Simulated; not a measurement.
How fast does C move in C?

These are results of an electronic-structure code, DFT PBE+D3(BJ), scalar-relativistic, plane waves, PAW, not measurements. Run with 420 eV cutoff, 4×4×4 k-mesh, Gaussian smearing of 0.10 eV, no spin polarisation.

Host crystal, relaxed:

```
CELL_PARAMETERS angstrom
2.46474 0.00000 0.00000
-1.23237 2.13453 0.00000
0.00000 0.00000 3.56743
ATOMIC_POSITIONS crystal
C 0.33333 0.66667 0.00000
C 0.66667 0.33333 0.00000
```

In a supercell of 32 host sites, interstitial C hops to an equivalent place, moving 0.68 Å. Climbing-image nudged elastic band at fixed cell; the order of the saddle wasn't checked, and the small cell leaves errors of about a tenth of an eV. Both ends share most of their nearest neighbours, so the atom only shifts within one site or cage, and diffusion needs further steps that weren't computed.

| image | path (Å) | E − E(0) (eV) |
| --- | --- | --- |
| 0 | 0.00 | 0.000 |
| 1 | 0.21 | 0.068 |
| 2 | 0.43 | 0.303 |
| 3 | 0.64 | 0.436 |
| 4 | 0.89 | 0.374 |
| 5 | 1.13 | 0.094 |
| 6 | 1.36 | 0.000 |

Question: What are the barriers forward and back, and what attempt frequency does the shape suggest?

Answer: Forward 0.44 eV, back 0.44 eV, the ends being level. For a sinusoidal profile E_b sin²(πx/l), with the C atom alone moving, ν = (1/l)√(E_b/2m) = 1.9×10¹³ s⁻¹, within an order of magnitude of the customary 10¹³ s⁻¹; a true prefactor needs the vibrations at the minimum and at the saddle.

Question: With ν = 10¹³ s⁻¹, give the forward jump rate along this one path, the wait 1/k for that jump, the diffusivity D ≈ l²k and the distance √(Dt) covered in an hour at 300, 600 and 1000 K, taking the host as solid throughout.

Answer: k = ν exp(−E_b/k_BT):
```
T (K) k (1/s) wait (s) D (cm²/s)  √(Dt) in 1 h (nm)
  300   4.8×10⁵   2.1×10⁻⁶  2.2×10⁻¹¹               2814
  600   2.2×10⁹  4.6×10⁻¹⁰   1.0×10⁻⁷            1.9×10⁵
 1000  6.4×10¹⁰  1.6×10⁻¹¹   2.9×10⁻⁶            1.0×10⁶
```

D = l²k holds for six equivalent jumps in three dimensions (z l²k/6) and is a scale otherwise. Long-range transport needs a connected net of such jumps, and traps slow it. D is that of an interstitial already there; self-diffusion in the crystal is slower by the defects' share of the sites. An error of 0.1 eV in the barrier changes k by a factor of 48 at 300 K and 3.2 at 1000 K.

Cost: 1 run of about 100 core-minutes, on Intel Xeon Platinum 8175M (Skylake/Cascade Lake) (shared hosts).